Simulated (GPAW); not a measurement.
**NbB2: single point with PBE**

NbB2:

```
CELL_PARAMETERS angstrom
3.08600 0.00000 0.00000
-1.54300 2.67255 0.00000
0.00000 0.00000 3.30600
ATOMIC_POSITIONS crystal
Nb 0.00000 0.00000 0.00000
B 0.66667 0.33333 0.50000
B 0.33333 0.66667 0.50000
```

```
Program             : GPAW 26.7.0
Task                : single point
Functional          : PBE
Potentials or basis : GPAW PAW data sets (gpaw-data 1.2.1)
Cutoff              : 800 eV
Basis               : pw
k mesh              : 10 × 10 × 8
Occupations         : gaussian, width 0.023 eV
Spin                : no spin polarisation
```

- Pressure: 5.1 GPa
- Band gap on the k mesh: none (metal or under the smearing width)

Stress tensor (GPa, compression positive):
```
5.58 0.00 0.00
0.00 5.58 0.00
0.00 0.00 4.21
```

Levels at points of the mesh, in eV from the Fermi level:
```csv
k point,band 7,band 8,band 9,band 10,band 11,band 12
"(0.00, 0.00, 0.00)",-4.29,-4.27,-3.14,1.33,1.33,3.21
"(0.00, 0.00, 0.50)",-1.93,-1.93,-1.71,-1.71,-1.12,-1.12
"(0.50, 0.50, 0.00)",-5.21,-4.44,-4.22,0.39,1.80,2.67
"(0.50, 0.50, 0.50)",-6.24,-5.79,-3.37,2.21,3.04,3.67
```

Run time: 47 s on 1 thread of Arm Neoverse V1, with other jobs on the host, peak memory 0.19 GiB.
